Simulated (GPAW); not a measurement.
A run of GPAW 26.7.0:

The input run.py:

```python
import numpy as np
from ase.dft.bandgap import bandgap
from ase.io import read, write
from gpaw import GPAW, PW

atoms = read('Cd2SeS.xyz')
atoms.pbc = (True, True, False)

calc = GPAW(mode=PW(450),
            xc='RPBE',
            kpts={'size': (7, 7, 1), 'gamma': True},
            occupations={'name': 'fermi-dirac', 'width': 0.05},
            nbands=57,
            convergence={'density': 1e-05, 'energy': 1e-05},
            maxiter=150,
            poissonsolver={'dipolelayer': 'xy'},
            txt='gpaw.txt')
atoms.calc = calc
energy = atoms.get_potential_energy()
forces = atoms.get_forces()
calc.write('gs.gpw')
write('result.traj', atoms)
print(f'Energy: {energy:.6f} eV')
print('Forces (eV/A):')
print(forces.round(4))
print('Fermi level:', round(calc.get_fermi_level(), 4), 'eV')
print(f'Gap: {bandgap(calc)[0]:.4f} eV, direct: {bandgap(calc, direct=True)[0]:.4f} eV')

v = calc.get_electrostatic_potential().mean(axis=(0, 1))
z = np.arange(len(v)) * atoms.cell[2, 2] / len(v)
ef = calc.get_fermi_level()
np.savetxt('planar.dat', np.c_[z, v], fmt='%.4f')
below, above = np.interp([1.5, atoms.cell[2, 2] - 1.5], z, v) - ef
print(f'Work functions: bottom {below:.4f} eV, top {above:.4f} eV')
print('Dipole moment:', *calc.get_dipole_moment().round(5), 'e A')
```

Contents of Cd2SeS.xyz:

```xyz
8
Lattice="4.2976524075 0.0000000000 0.0000000000 -2.1488262037 3.7218761616 0.0000000000 0.0000000000 0.0000000000 26.4379349565" Properties=species:S:1:pos:R:3 pbc="T T T"
Cd     0.0000000000      0.0000000000      7.5000000000
Se     0.0000000001      2.4812507496      8.4496999411
Cd     0.0000000001      2.4812507496     11.1400083701
S      0.0000000000      0.0000000000     11.9300619564
Cd     0.0000000000      0.0000000000     14.5078730001
Se     0.0000000001      2.4812507496     15.4575729412
Cd     0.0000000001      2.4812507496     18.1478813702
S      0.0000000000      0.0000000000     18.9379349565
```

Potentials or basis: the program's PAW data sets (release 1.2.1) made for this functional, pw.

Run with:

```sh
$ OMP_NUM_THREADS=1 python run.py
```

Hardware: 1 thread of Arm Neoverse V1 (shared host).

Estimate the wall time of this run.

Wall time 4.4 min on 1 thread of Arm Neoverse V1, with other jobs on the host, peak memory 0.37 GiB. Counts: scf iterations 28, plane waves 9223, bands 57, k points 8.
